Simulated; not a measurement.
Space group P4_2/mnm (No. 136). a = 4.717 Å, b = 4.717 Å, c = 3.239 Å, α = 90.00°, β = 90.00°, γ = 90.00°
```tsv
atom	site	symmetry	x	y	z
Co	2a	m.mm	0.0000	0.0000	0.0000
F	4f	m.2m	0.3036	0.3036	0.0000
```

Equation of state of this CoF$_{2}$ structure (not necessarily the ground state), with shape and atoms relaxed at each volume where symmetry leaves them free. These are results of DFT PBE, scalar-relativistic, plane waves, PAW, not measurements.

Cutoff 420 eV; k points 8×8×12 on the computed 6-atom cell (Γ-centred); Gaussian smearing, width 0.02 eV; collinear spin.

```csv
V (Å³/atom),E − E(largest V) (meV/atom),P (GPa),gap on mesh (eV)
10.568,37.52,17.11,0.24
10.928,5.37,11.69,0.30
11.289,-15.60,7.12,0.35
11.649,-27.11,3.24,0.40
12.009,-30.61,-0.02,0.45
12.370,-27.41,-2.77,0.49
12.730,-18.59,-5.03,0.53
13.210,0.00,-7.24,0.58
```

Problem. Fit a third-order Birch–Murnaghan equation to E(V).

Solution. V0 = 12.01 Å³/atom, B0 = 98 GPa, B0' = 4.9.

The state reached may not be the lowest one. The program reads another magnetic order as possibly lower. Moments started parallel, and an antiferromagnetic order may lie lower.

Cost: 8 runs of about 9.6 core-minutes in all, on AMD EPYC 9R45 (Zen 5) (shared hosts).